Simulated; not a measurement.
## Band edges of KF (Fm-3m)

```
K F
1.0
     0.00000    2.65879    2.65879
     2.65879    0.00000    2.65879
     2.65879    2.65879    0.00000
K F
1 1
Direct
  0.00000 0.00000 0.00000
  0.50000 0.50000 0.50000
```

The conventional cell has a = 5.318 Å, b = 5.318 Å, c = 5.318 Å, α = 90.00°, β = 90.00°, γ = 90.00°. Around K (atom 1) lie 6 F at 2.66 Å. Around F (atom 2) lie 6 K at 2.66 Å.

Level of theory, where no other is named: r²SCAN, all-electron LAPW, scalar-relativistic. k mesh 8×8×8, fixed occupations, basis error target 1 meV/atom. The cell was relaxed by PAW under this functional.

Extrema are searched on a 12×12×12 mesh and refined by Newton steps; masses come from band slopes 0.005 Å⁻¹ away, 1/m* = (1/ħ²) d²E/dk², negative for holes (the finite step makes the lightest masses up to about 3 % heavy). k is in units of the reciprocal vectors.

**Question.** Where are the band edges, and is the gap direct?

**Answer.** The valence maximum lies at Gamma (0.000, 0.000, 0.000) and the conduction minimum at Gamma (0.000, 0.000, 0.000), so the generalised Kohn-Sham gap of 6.912 eV is direct. A further valence extremum at X (0.000, -0.500, -0.500) lies 0.048 eV from the edge (3 equivalent points).

**Question.** What are the electron masses at the edge?

**Answer.** The principal masses are 0.545, 0.545, 0.545 mₑ. One valley has a density-of-states mass (m₁m₂m₃)^(1/3) = 0.545; the direction-averaged conductivity mass 3/Σ(1/mᵢ) is 0.545 mₑ.

**Question.** Several bands lie at or near the hole edge, or its surface isn't an ellipsoid. What are the masses by direction?

**Answer.** 

| direction | branch from the edge | its level at the point (eV from the edge) | m*/mₑ |
| --- | --- | --- | --- |
| 100 | 1 | 0.000 | -16.4 |
| 100 | 2 | 0.000 | -16.4 |
| 100 | 3 | 0.000 | -1.09 |
| 110 | 1 | 0.000 | -16.4 |
| 110 | 2 | 0.000 | -3.27 |
| 110 | 3 | 0.000 | -1.48 |
| 111 | 1 | 0.000 | -4.46 |
| 111 | 2 | 0.000 | -4.46 |
| 111 | 3 | 0.000 | -1.69 |
| 11-2 | 1 | 0.000 | -7.01 |
| 11-2 | 2 | 0.000 | -5.09 |
| 11-2 | 3 | 0.000 | -1.42 |

**Question.** Along the Cartesian direction 010 the conduction slope is 0.06995 eV·Å one step out. What is it four steps out, and what does that say?

**Answer.** 0.2795 eV·Å, 3.997 times the first; a parabola would give 4, so the band is nearly parabolic here.

**Question.** What electronic dielectric constant and refractive index follow from the same bands (independent particles)?

**Answer.** ε∞ = (1.99, 1.99, 1.99), so n ≈ √ε∞ = 1.41 (mean over directions) well under the gap and the normal reflectivity is ((n − 1)/(n + 1))² = 0.029. Local fields, left out here, lower ε∞ by several per cent.

**Question.** What gap does PAW give in the same cell?

**Answer.** 6.909 eV, -3 meV from the LAPW value.

**Question.** Cells strained by ±0.5 % (all lengths, zz alone, equal engineering shears γ in yz, zx, xy; ions relaxed) give deformation potentials. How do the edge levels move, in eV per unit strain against the centre of the top valence set?

**Answer.** 

```tsv
point	k	side	bands	level (eV)	d/dlnV	d/dε_zz	d/dγ	split/ε_zz	split/γ
Gamma	0.00 0.00 0.00	valence	3	0.000	0.00	0.00	0.00*	1.63	1.37
Gamma	0.00 0.00 0.00	conduction	1	6.912	-5.44	-5.44	0.00*	–	–
X	0.00 -0.50 -0.50	conduction	1	8.798	-0.81	-2.16	0.00*	–	–
X	-0.50 -0.50 0.00	conduction	1	8.798	-0.81	1.91	0.00*	–	–
L	-0.50 0.00 0.00	valence	2	-0.348	0.85	0.85	-0.60	0.20	2.33
L	-0.50 0.00 0.00	conduction	1	9.750	-4.23	-4.23	1.18	–	–
L	-0.50 -0.50 -0.50	valence	2	-0.348	0.85	0.85	1.79	0.20	0.00
L	-0.50 -0.50 -0.50	conduction	1	9.750	-4.23	-4.23	-3.55	–	–
```

For the triplet at Γ the single level moves against the pair by 3bε_zz and by 3√3 d (γ/2), so b = -0.54 eV and d = -0.53 eV.

Sets with another level within 0.15 eV are left out, since it mixes in under strain; the reference set stays in any case. Entries marked * vanish by symmetry to first order; what they show is the residue of the finite step. These cells use a basis error target of 0.5 meV/atom.

Limits of these numbers: semilocal gaps are low, and what follows the gap (onsets, screening, light masses) shifts with it; without spin-orbit coupling, bands that meet at the valence top are not the light and heavy holes of experiment; the frozen-core PAW files of the compared runs were fitted under PBE, their cores solved anew for this functional.

Timing: 12 timed runs behind this (inputs of 2 atoms) took 4 to 40 s of wall time each (median 13 s), on one thread of Arm Neoverse V1. For example: r2SCAN band structure, 40 s. Launch command: `dft run input.yaml --threads 1 --pin off --max-ram 3072MiB --backend cpu --events-out ev --progress --plain --runs-dir out`. The hosts were shared, and the program was a development build.
